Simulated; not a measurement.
## Symmetry broken, then relaxed in TaRu

Level of theory: DFT PBEsol, scalar-relativistic, plane waves, PAW. Settings: plane waves to 420 eV, k-mesh 12×12×10 (Γ-centred), Gaussian smearing 0.15 eV. Spin–orbit coupling is left out, which can shift energies with elements as heavy as these. No spin polarisation. Energies are free energies at this smearing, counted from the undisturbed cell; pressure is positive in compression.

The undisturbed cell (relaxed at this level; it needn't be the usual structure):

```yaml
crystal:
  lattice:
    - [2.13774, -2.13824, 0.00000]
    - [2.13774, 2.13824, 0.00000]
    - [0.00000, 0.00000, 3.38997]
  atoms:
    - { symbol: Ta, position: [0.50000, 0.50000, 0.50000] }
    - { symbol: Ru, position: [0.00000, 0.00000, 0.00000] }
```

The atoms are displaced (Å, in the unstrained cell):

```
atom ux uy uz
 Ta1  -0.016   0.399  -0.023
 Ru2   0.016  -0.399   0.023
```

Cell and atoms are then relaxed.

Q: Does the relaxation return to the undisturbed structure?

A: Yes (up to a choice of domain or origin): same space group and volume, and an energy -0.1 meV/atom from it. The disturbance itself cost 1290.7 meV/atom. The final space group reads P4/mmm (tolerance 0.05 Å) and the volume changes by -0.02 %.

Final structure:

```
Ta Ru
1.0
     2.14095   -2.14093    0.00000
     2.14095    2.14093    0.00000
     0.00000    0.00000    3.37998
Ta Ru
1 1
Direct
  0.50000 0.50000 0.50000
  0.00000 0.00000 0.00000
```

The relaxation, step by step (energy from the first step; small jumps at an unchanged geometry come where the plane waves are selected anew for the new cell):

| step | ΔE (meV/atom) | largest force component (eV/Å) | pressure (GPa) |
| --- | --- | --- | --- |
| 1 | 0.0 | 8.967 | 53.06 |
| 2 | -1040.0 | 1.539 | -7.19 |
| 3 | -1204.8 | 1.365 | 7.60 |
| 4 | -1287.6 | 0.027 | -1.93 |
| 5 | -1290.6 | 0.003 | -0.46 |
| 6 | -1290.8 | 0.001 | -0.05 |
| 7 | -1290.8 | 0.001 | -0.07 |
| 8 | -1290.8 | 0.000 | 0.00 |
| 9 | -1290.8 | 0.000 | 0.00 |

Frames along the relaxation (Å, eV/Å):

```xyz
2
Lattice="2.138 -2.138 0.000 2.138 2.138 0.000 0.000 0.000 3.390" Properties=species:S:1:pos:R:3:forces:R:3 pbc="T T T" step=1
Ta    2.122    0.399    1.672    0.019   -8.966    1.192
Ru    0.016   -0.399    0.023   -0.019    8.967   -1.192
2
Lattice="2.193 -2.150 0.001 2.201 2.158 -0.001 0.000 -0.002 3.558" Properties=species:S:1:pos:R:3:forces:R:3 pbc="T T T" step=2
Ta    2.192    0.221    1.769   -0.007   -1.539    0.069
Ru    0.006   -0.218    0.010    0.007    1.539   -0.069
2
Lattice="2.161 -2.048 -0.002 2.165 2.052 0.002 0.000 0.004 3.452" Properties=species:S:1:pos:R:3:forces:R:3 pbc="T T T" step=3
Ta    2.161    0.105    1.720    0.009   -1.365    0.068
Ru    0.002   -0.101    0.006   -0.009    1.365   -0.068
2
Lattice="2.164 -2.156 -0.002 2.166 2.158 0.002 0.000 0.003 3.339" Properties=species:S:1:pos:R:3:forces:R:3 pbc="T T T" step=4
Ta    2.165    0.001    1.667    0.004    0.009    0.027
Ru    0.000    0.001    0.003   -0.004   -0.009   -0.027
2
Lattice="2.138 -2.139 0.000 2.138 2.139 0.000 0.000 0.000 3.394" Properties=species:S:1:pos:R:3:forces:R:3 pbc="T T T" step=5
Ta    2.138    0.000    1.697    0.000    0.003    0.003
Ru    0.000    0.000    0.000    0.000   -0.003   -0.003
2
Lattice="2.141 -2.141 0.000 2.141 2.141 0.000 0.000 0.000 3.381" Properties=species:S:1:pos:R:3:forces:R:3 pbc="T T T" step=6
Ta    2.141    0.000    1.691    0.000    0.000    0.001
Ru    0.000    0.000    0.000    0.000    0.000   -0.001
2
Lattice="2.141 -2.141 0.000 2.141 2.141 0.000 0.000 0.000 3.381" Properties=species:S:1:pos:R:3:forces:R:3 pbc="T T T" step=7
Ta    2.141    0.000    1.691    0.000    0.000    0.001
Ru    0.000    0.000    0.000    0.000    0.000   -0.001
2
Lattice="2.141 -2.141 0.000 2.141 2.141 0.000 0.000 0.000 3.380" Properties=species:S:1:pos:R:3:forces:R:3 pbc="T T T" step=8
Ta    2.141    0.000    1.690    0.000    0.000    0.000
Ru    0.000    0.000    0.000    0.000    0.000    0.000
2
Lattice="2.141 -2.141 0.000 2.141 2.141 0.000 0.000 0.000 3.380" Properties=species:S:1:pos:R:3:forces:R:3 pbc="T T T" step=9
Ta    2.141    0.000    1.690    0.000    0.000    0.000
Ru    0.000    0.000    0.000    0.000    0.000    0.000
```

Wall times with 2 atoms in the input, where recorded: PBEsol single point (2 runs), 10 to 13 s each on 1 to 2 threads; PBEsol cell relaxation, 2.6 min on 2 threads. They ran on Arm Neoverse V1 or Arm Neoverse V2. Launch command of the longest: `dft run input.yaml --threads 2 --pin off --max-ram 5120MiB --backend cpu --events-out ev --progress --plain --runs-dir out`. Each time covers all that its run computed. The hosts were shared, and the program was a development build.
